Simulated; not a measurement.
All numbers below come from an electronic-structure code, DFT PBE, scalar-relativistic, plane waves, PAW. Settings: cutoff 420 eV, Γ-centred meshes spaced at most about 0.3 Å⁻¹, and about 0.25 Å⁻¹ or finer for metals (2π included), Gaussian smearing. No spin polarisation.

Each guess is relaxed in cell and atoms at zero pressure, on a coarse mesh first where it starts far from rest and then on a converged one. The steps can't lower the symmetry of the start, but it can rise. Energies are static (0 K, no zero-point motion).

Two unrelaxed guesses for Zr2S:

A.

```xyz
6
Lattice="5.0902 0.0000 0.0000 0.0000 5.0902 0.0000 0.0000 0.0000 5.0902" Properties=species:S:1:pos:R:3 pbc="T T T"
Zr    1.2726    1.2726    3.8177
Zr    3.8177    1.2726    1.2726
Zr    1.2726    3.8177    1.2726
Zr    3.8177    3.8177    3.8177
S     0.0000    0.0000    0.0000
S     2.5451    2.5451    2.5451
```

B.

```xyz
3
Lattice="3.0456 0.0000 0.0000 -1.5228 2.6376 0.0000 0.0000 0.0000 7.5904" Properties=species:S:1:pos:R:3 pbc="T T T"
Zr    0.0000    0.0000    5.7314
Zr    0.0000    0.0000    1.8590
S     0.0000    0.0000    0.0000
```

Question: Which guess leads to the lower structure, and by how much?

Answer: A ends lower, by 34 meV/atom. A: Pn-3m at 22.0 Å³/atom → Pn-3m (cuprite type) at 27.4 Å³/atom; B: P6/mmm at 20.3 Å³/atom → P6/mmm at 23.7 Å³/atom. Counting S atoms around Zr (those within 1.25 times the shortest such distance or 1.15 times the sum of covalent radii, 1.27 where that leaves under three), the end of A has Zr 2 and the end of B has Zr 1. End of A. Conventional cell: a = 5.476 Å. Zr is surrounded by 2 S at 2.37 Å and 12 Zr at 3.87 Å; S has 4 Zr at 2.37 Å. End of B. Conventional cell: a = 3.246 Å, c = 7.806 Å. Around Zr lie 1 S at 2.35 Å and 7 Zr at 3.11–3.25 Å; S has 2 Zr at 2.35 Å.

Ends held by symmetry can be saddle points. Neither end is the lowest form computed: that has space group Pnnm (No. 58), is reached from a Materials Project cell and lies 1.11 eV/atom below the better end. Some types were kept out of the candidates beforehand, so the set may lack a known form.
